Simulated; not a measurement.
Na and its substituted relatives

Method: DFT PBE, scalar-relativistic, plane waves, PAW. Settings: 420 eV cutoff, 16×16×16 k-mesh, Gaussian smearing of 0.10 eV, no spin polarisation.

Starting point, cell and atoms relaxed:

```xyz
1
Lattice="-1.8754 1.8754 2.6289 1.8754 -1.8754 2.6289 1.8754 1.8754 -2.6289" Properties=species:S:1:pos:R:3 pbc="T T T"
Na    0.0000    0.0000    0.0000
```

Each substitution replaces an element on all its sites; cell and atoms are then relaxed within the symmetry of the start. The crystals needn't be the stable forms of their compositions. Lengths are those of the primitive cell. Mesh and smearing follow each crystal's size and gap, and all runs are without spin polarisation.

Energies of formation count from the elements' standard states in the same functional (gases as molecules, bromine and mercury as crystals, carbon as graphite, phosphorus as black phosphorus), at zero temperature and without zero-point motion.

Spin-orbit coupling is left out, which matters for the bands and energies of heavy elements.

```csv
formula,V (Å³/atom),a (Å),b (Å),c (Å),gap (eV),space group,ΔH_f (eV/atom)
Na,36.98,3.734,3.734,3.734,metal,I4/mmm (139),-0.002
```

Task: One substitution gave 11.95 Å³/atom, a metal and a formation energy of 0.000 eV/atom. Which?
A. Na→K
B. Na→Mg
C. Na→Rb
D. Na→Cu
E. Na→Li
F. Na→Cs

Result: D. Cu.

Cost: 14 of the runs behind this needed 2.2 to 28 s of wall time each (median 6.1 s), on 1 to 4 threads of Intel Xeon at 2.3 GHz (where recorded). Launch command of the longest: `dft run input.yaml --threads 1 --pin off --max-ram 1331MiB --backend cpu --events-out ev --progress --plain --runs-dir out`. Some hosts were shared with other jobs. The program was a development build.
